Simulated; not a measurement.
# CsO: the gap under strain

CsO, Immm, a = 4.188 Å, b = 6.207 Å, c = 7.299 Å. The structure is a COD entry; whether it is the stable form wasn't checked. The program: LDA, PAW, 420 eV, Γ-centred 8×6×4 mesh on 8 atoms, Gaussian smearing 0.02 eV; no spin polarisation. Series: strain along c alone, the other axes held, atoms relaxed; x is the strain in per cent. The gap is sought over the whole zone.

| x (%) | gap y (eV) |
| --- | --- |
| -4.5 | 1.698 |
| -3.0 | 1.693 |
| -1.5 | 1.684 |
| 0.0 | 1.674 |
| 1.5 | 1.664 |
| 3.0 | ? |
| 4.5 | 1.645 |

Task: Fit y = E0 + c1 x + c2 x² to the other rows, give the deformation potential for this strain, and predict the missing gap.

Result: Least squares on the rows shown. y = 1.6745 − 0.0060667 x − 0.00013228 x². The deformation potential is 100 c1 = -0.61 eV per unit strain. With a term in x³ added, the coefficient of x becomes -0.006966, 15 % more, which shows how far this figure hangs on the form. At x = 3.0 the fit asked for gives 1.655 eV. The run gave 1.653 eV, so the fit is 0.002 eV too high, a small miss on the scale of the series. Note that a band edge changes its point in the zone among the fitted rows.

Spin-orbit coupling is left out, which matters for the bands of heavy elements. Semilocal functionals give gaps under the measured ones; changes of the gap mostly carry over better.

Cost: 14 of the runs behind this (inputs of 8 atoms) took 22 s to 2.5 min of wall time each (median 70 s), on one thread of Arm Neoverse V1 or Intel Xeon Platinum 8375C (Ice Lake). Among them: LDA single point, 22 s; LDA relaxation (6 runs), 1.7 to 2.5 min each. The times give a sense of scale, and aren't a controlled comparison. The hosts were shared, and the program was a development build.
